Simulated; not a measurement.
Input file:

```yaml
crystal:
  lattice:
    - [3.404259, 0.0666, 0.0200133]
    - [0.0666, 3.404259, -0.0200133]
    - [0.0200133, -0.0200133, 3.4374591]
  atoms:
    - { symbol: Cd, position: [0.5127406627, 0.5127406627, 0.5] }
    - { symbol: Ag, position: [-0.0127406627, -0.0127406627, 0.0] }
basis:
  ecutwfc: 420
kpoints:
  mp_grid: { grid: [12, 12, 12] }
hamiltonian:
  xc: pbesol
scf:
  occupations: { method: gaussian, width: 0.1 }
output:
  forces: true
  stress: true
  eigenvalues: true
```

It can be run as
```bash
dft run input.yaml --threads 1 --pin off --backend cpu --events-out ev --progress --plain --runs-dir out  # memory cap (--max-ram) not shown
```

The calculation used DFT PBEsol, scalar-relativistic, plane waves, PAW.

Part of what the program printed, abridged:

```
Pseudopotentials: kind: paw
Pseudopotential: Cd, paw, valence charge 20, recommended cutoff 420 eV (normal)
Pseudopotential: Ag, paw, valence charge 19, recommended cutoff 420 eV (normal)
Functional definition: PBEsol
Crystal: 2 atoms, lattice volume = 39.819 Å³
Basis set: ecut = 420 eV, 769 PW (Γ), exchange–correlation on 48×48×48 points (8 copies of the dense FFT grid, shifted against one another)
Bands: 24, of which v1, the nominal top of the filled ones, is band 20 counted from 1 (19 counted from 0)
Symmetry: 2 space group operations
Space group: C2 (ITA 5), of the structure as read, at distance tolerance 3.4e-5 Å
k-points: 476 of 1728 (time reversal used)
Initial density: superposition of atomic densities (neutral atoms: chi_scale 0, normalization atom), corrected by the library's trained network
Initial wavefunctions: pseudopotential atomic-orbital guess
Functional: x = pbesol(κ = 0.804, μ = 0.12345679), c = pbesol(β = 0.046)
SCF iter   1: F=—  HF=-15706.364493 eV  |F-HF|=—  |Δ(HF+E_count)|=         —  Δρ=7.20e-3  dr2=1.72e-2  ethr=1.77e-3  ⟨swp⟩=5.5  Hψ=43413  notcnv=0
SCF iter   2: F=—  HF=-15706.360071 eV  |F-HF|=—  |Δ(HF+E_count)|=   4.42e-3  Δρ=2.01e-3  dr2=1.26e-3  ethr=4.42e-5  ⟨swp⟩=2.9  Hψ=22026  notcnv=0
SCF iter   3: F=—  HF=-15706.359718 eV  |F-HF|=—  |Δ(HF+E_count)|=   3.54e-4  Δρ=7.59e-4  dr2=1.27e-4  ethr=3.24e-6  ⟨swp⟩=2.0  Hψ=13722  notcnv=0
SCF iter   4: F=—  HF=-15706.359692 eV  |F-HF|=—  |Δ(HF+E_count)|=   2.61e-5  Δρ=1.33e-4  dr2=8.83e-6  ethr=3.25e-7  ⟨swp⟩=2.7  Hψ=19935  notcnv=0
SCF iter   5: F=—  HF=-15706.359676 eV  |F-HF|=—  |Δ(HF+E_count)|=   1.58e-5  Δρ=5.38e-5  dr2=1.01e-6  ethr=2.26e-8  ⟨swp⟩=2.2  Hψ=17109  notcnv=0
SCF iter   6: F=-15706.359676 eV  HF=-15706.359676 eV  |F-HF|=4.44e-8  |Δ(HF+E_count)|=   2.32e-7  Δρ=1.46e-5  dr2=8.28e-8  ethr=2.56e-10  ⟨swp⟩=3.6  Hψ=45442  notcnv=0
SCF 1 converged in 6 iterations: F = -15706.359676 eV  dr2 = 8.28e-8
SCF converged after 6 iterations
Free energy (F): -15706.359676 eV
Harris-Foulkes:  -15706.359676 eV  (|F-HF|=4.44e-8)
Internal energy: -15706.357019 eV  (E = F + TS)
E sigma→0 (E₀):  -15706.358347 eV
Entropy (-TS):   -0.002657 eV (-1.328 meV/atom)
Fermi energy:    15.080025 eV
--- Per-component energies (eV) ---
  E_band       = -661.075968
  E_kinetic    = 1030.329021
  E_local      = -5228.502720  (includes V_loc(G=0)·N_el)
  E_nonlocal   = 118.108235
  E_hartree    = 2411.492367
  E_xc         = -358.620784
  E_vxc        = -454.706481  (∫ρ·V_xc dr)
  E_paw        = -7847.407623  (= ΣΔE_a)
  E_vpaw       = -949.307745  (= ΣTr[D̂ρ^β])
  E_aug_tail   = 0.000304  (compensation charges beyond the density's cutoff)
  E_ewald      = -5832.420517
  E_core_change = 0.664699  (= ΣΔE_core)
  E_smearing   = -0.002657  (= −TS)
--- Forces (eV/Å), atoms counted from 1 ---
  atom   1  Cd    -0.15587043    -0.15587043     0.00000000
  atom   2  Ag     0.15586644     0.15586644     0.00000000
--- Stress (GPa, compression-positive) ---
       -6.497688      -1.203921      -0.414631
       -1.203921      -6.497688       0.414631
       -0.414631       0.414631      -6.455453
  P = ⅓ Tr σ = -6.4836 GPa (-64.836 kbar)
--- Band table (eV; the first three rows and the last of 476) ---
  k-point 0: bands = ["-87.5462", "-77.0900", "-48.6270", "-48.6233", "-48.6226", "-40.5937", "-40.5830", "-40.5753", "5.9746", "5.9765", "6.5099", "6.5744", "6.5849", "6.8046", "10.1337", "10.1605", "10.9230", "10.9312", "10.9438", "19.7264", "19.9510", "20.1205", "23.7236", "25.2795"]
  k-point 1: bands = ["-87.5462", "-77.0900", "-48.6270", "-48.6235", "-48.6226", "-40.5940", "-40.5834", "-40.5753", "5.9848", "6.0064", "6.5060", "6.5762", "6.5789", "6.9042", "10.1229", "10.1800", "10.8862", "10.8985", "10.9263", "18.8948", "20.1184", "20.2855", "24.1615", "25.4241"]
  k-point 2: bands = ["-87.5462", "-77.0900", "-48.6274", "-48.6240", "-48.6225", "-40.5947", "-40.5843", "-40.5752", "6.0131", "6.0853", "6.4926", "6.5528", "6.5923", "7.2057", "10.0934", "10.2343", "10.7838", "10.7906", "10.9062", "17.3010", "20.6211", "20.7643", "24.4781", "25.4947"]
  k-point 475: bands = ["-87.5456", "-77.0889", "-48.6314", "-48.6278", "-48.6276", "-40.6022", "-40.5915", "-40.5851", "6.1442", "6.1525", "6.1526", "6.8868", "6.8991", "9.6652", "9.6673", "9.6767", "11.1809", "11.2038", "17.0281", "18.4750", "18.6823", "19.0071", "19.2414", "19.2857"]
```

Self-consistency was reached.

Time and hardware: the PBEsol single point behind this (2 atoms in its input) needed 50 s of wall time on one thread (processor not recorded). The program was a development build.
